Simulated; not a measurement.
## Choice of functional: SnP

```yaml
crystal:
  lattice:
    - [-1.92034, 1.92034, 3.03504]
    - [1.92034, -1.92034, 3.03504]
    - [1.92034, 1.92034, -3.03504]
  atoms:
    - { symbol: Sn, position: [0.00061, 0.00061, 0.00000] }
    - { symbol: P, position: [0.57139, 0.57139, 0.00000] }
```

Atom numbers follow the list: Sn1, P2.

The cell is the one relaxed in the Materials Project (mp-7526), not relaxed further here; entries there can be hypothetical.

No spin–orbit coupling, which matters for the heavy atoms here.

One fixed cell is solved with several functionals by LAPW (all electrons), scalar-relativistically. A positive pressure means that the functional wants a larger cell.

The runs use a Γ-centred 12×12×12 k mesh, Fermi–Dirac smearing of 0.08 eV, basis error target 0.5 meV/atom, no spin polarisation.

```csv
setting,P (GPa),"lowest level at Γ above −25 eV, from the valence-band top or, without a gap, the Fermi level (eV)"
r²SCAN,?,-22.46
LDA,?,-21.43
PBEsol,-1.69,-21.50
PBE,1.45,-21.61
```

Problem. Give the missing entry: row "LDA", column "P (GPa)".

Solution. -3.16.

Problem. Fill in "P (GPa)" for the row "r²SCAN".

Solution. -0.15.

Timing: 4 timed runs behind this (inputs of 2 atoms) took 57 to 64 s of wall time each, on one thread (processor not recorded). The program was a development build.
